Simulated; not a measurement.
## Band structure of TiRh₃

```xyz
4
Lattice="3.8220 0.0000 0.0000 0.0000 3.8220 0.0000 0.0000 0.0000 3.8220" Properties=species:S:1:pos:R:3 pbc="T T T"
Ti    0.0000    0.0000    0.0000
Rh    0.0000    1.9110    1.9110
Rh    1.9110    0.0000    1.9110
Rh    1.9110    1.9110    0.0000
```

Atom numbers follow the list: Ti1, Rh2, Rh3, Rh4.

The conventional cell has a = 3.822 Å, b = 3.822 Å, c = 3.822 Å, α = 90.00°, β = 90.00°, γ = 90.00°. Around Ti (atom 1) lie 12 Rh at 2.70 Å. Rh (atom 2) has 4 Ti at 2.70 Å and 8 Rh at 2.70 Å as nearest neighbours.

The geometry is COD entry 1537861, unchecked; take it as a test cell.

Spin polarisation is left out, and whether a magnetic state lies lower isn't shown here.

These are results of an electronic-structure code, DFT, PBE, all-electron LAPW, scalar-relativistic, not measurements.

Numerical set-up: a Γ-centred 9×9×9 k mesh, Fermi–Dirac smearing of 0.08 eV, basis error target 1 meV/atom, no spin polarisation.

Points in fractions of the reciprocal vectors of this cell: Γ (0, 0, 0), X (0, 0.5, 0), M (0.5, 0.5, 0), R (0.5, 0.5, 0.5). The path joins them by straight lines in the order Γ–X–M–Γ–R–X–R–M; legs that retrace an earlier one aren't tabulated. Energies are in eV from the Fermi level.

Question: Metal or insulator at this level of theory?

Answer: No gap opens: metallic or semimetallic.

Question: Tabulate bands 44 to 49, counted from the lowest band of the run, along the path.

Answer: 
| k (1/Å) | point | band 44 | band 45 | band 46 | band 47 | band 48 | band 49 |
| --- | --- | --- | --- | --- | --- | --- | --- |
| 0.00 | Γ | 0.79 | 1.28 | 1.28 | 1.28 | 2.63 | 2.63 |
| 0.21 |  | 0.63 | 0.63 | 0.63 | 1.28 | 2.30 | 2.52 |
| 0.41 |  | -0.52 | -0.18 | 0.18 | 0.98 | 1.28 | 1.91 |
| 0.62 |  | -1.17 | -0.59 | -0.54 | 0.02 | 1.28 | 1.31 |
| 0.82 | X | -1.13 | -1.13 | -0.94 | 0.04 | 1.04 | 1.04 |
| 1.03 |  | -1.11 | -0.92 | -0.60 | -0.24 | 0.68 | 1.39 |
| 1.23 |  | -1.03 | -0.97 | -0.77 | -0.33 | 0.06 | 1.43 |
| 1.44 |  | -1.36 | -1.27 | -0.88 | -0.63 | -0.53 | 1.43 |
| 1.64 | M | -1.56 | -1.56 | -1.17 | -0.79 | -0.78 | 1.42 |
| 1.93 |  | -1.41 | -1.08 | -1.08 | -0.28 | -0.21 | 1.60 |
| 2.23 |  | -0.96 | -0.78 | -0.20 | 0.47 | 0.51 | 1.75 |
| 2.52 |  | 0.02 | 0.27 | 0.54 | 1.07 | 1.68 | 2.35 |
| 2.81 | Γ | 0.79 | 1.28 | 1.28 | 1.28 | 2.63 | 2.63 |
| 3.16 |  | -0.22 | -0.22 | 0.18 | 1.09 | 1.29 | 2.19 |
| 3.52 |  | -1.25 | -0.82 | -0.82 | -0.08 | 0.97 | 1.47 |
| 3.87 |  | -0.92 | -0.92 | -0.88 | 0.22 | 0.88 | 1.66 |
| 4.23 | R | 0.85 | 0.85 | 0.85 | 1.01 | 1.06 | 1.06 |
| 4.52 |  | -0.80 | -0.60 | -0.13 | 0.22 | 0.78 | 1.76 |
| 4.81 |  | -1.36 | -1.34 | -1.16 | -0.21 | 0.63 | 1.83 |
| 5.10 |  | -1.22 | -1.00 | -0.52 | -0.36 | 0.71 | 1.32 |
| 5.39 | X | -1.13 | -1.13 | -0.94 | 0.04 | 1.04 | 1.04 |
| 6.56 | R | 0.85 | 0.85 | 0.85 | 1.01 | 1.06 | 1.06 |
| 6.76 |  | -0.12 | -0.12 | 0.24 | 0.45 | 0.68 | 1.84 |
| 6.97 |  | -1.11 | -1.11 | -0.92 | -0.44 | 0.22 | 1.87 |
| 7.17 |  | -1.58 | -1.58 | -1.00 | -0.95 | -0.38 | 1.57 |
| 7.38 | M | -1.56 | -1.56 | -1.17 | -0.79 | -0.78 | 1.42 |

The run behind this (4 atoms in its input) took 41 s on one thread (processor not recorded). The program was a development build.
